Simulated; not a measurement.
The calculation used an electronic-structure code, DFT PBE, scalar-relativistic, plane waves, PAW. All cells share a 420 eV cutoff and Γ-centred k meshes spaced at most about 0.3 Å⁻¹ (about 0.25 or finer for metals, 2π included). No spin polarisation in the final relaxations.

Temperature and zero-point effects are left out.

Two forms of Ga3Pt2 were relaxed alike.

A.

```
CELL_PARAMETERS angstrom
5.01205 0.00000 0.00000
0.00000 5.01205 0.00000
0.00000 0.00000 4.87503
ATOMIC_POSITIONS crystal
Ga 0.50000 0.50000 0.00000
Ga 0.00000 0.50000 0.50000
Ga 0.50000 0.00000 0.50000
Pt 0.50000 0.50000 0.50000
Pt 0.00000 0.00000 0.50000
```

B.

```
CELL_PARAMETERS angstrom
4.69609 0.00000 0.00000
-2.34805 4.06694 0.00000
0.00000 0.00000 5.06910
ATOMIC_POSITIONS crystal
Ga 0.00000 0.00000 0.00000
Ga 0.33333 0.66667 0.50000
Ga 0.66667 0.33333 0.50000
Pt 0.33333 0.66667 0.00000
Pt 0.66667 0.33333 0.00000
```

Question: Which would you expect to be lower, and how large is the difference?

Answer: B is lower, by 35 meV/atom. A has space group P4/mmm (No. 123), 24.5 Å³/atom and no gap on its mesh; B has space group P6/mmm (No. 191), 19.4 Å³/atom and no gap. Counting all near atoms (those within 1.25 times the shortest distance at each site; a slash parts the counts of unlike sites), A has Ga 2/4, Pt 4/6 and B has Ga 5/6, Pt 8. The denser one is the lower, and pressure would at first widen the difference. In A, around Ga on a site of symmetry 4/mmm lie 2 Pt at 2.44 Å; around Ga on a site of symmetry mmm lie 4 Pt at 2.51 Å; around Pt on its first site lie 6 Ga at 2.44–2.51 Å; 1 more site not described. In B, Ga on a site of symmetry 6/mmm has 6 Pt at 2.71 Å; Ga on a site of symmetry -6m2 is surrounded by 2 Pt at 2.53 Å and 3 Ga at 2.71 Å; Pt is surrounded by 2 Ga at 2.53 Å, 3 Ga at 2.71 Å and 3 Pt at 2.71 Å. Both come from invented guesses. A third cell relaxed alike, in P-3m1 (a cell as deposited in COD), lies 0.37 eV/atom below the lower of the two.

Spin–orbit coupling, which can matter for Pt, is left out. Cells relaxed within their symmetry can be saddle points.

Timing: 3 of the runs behind this (PBE cell relaxation; inputs of 5 atoms) needed 98 s to 3.3 min of wall time each, on one thread of Intel Xeon Platinum 8259CL (Skylake/Cascade Lake). Launch command: `dft run input.yaml --threads 1 --pin off --max-ram 2560MiB --backend cpu --events-out ev --progress --plain --runs-dir out`. The hosts were shared with other jobs. The program was a development build.
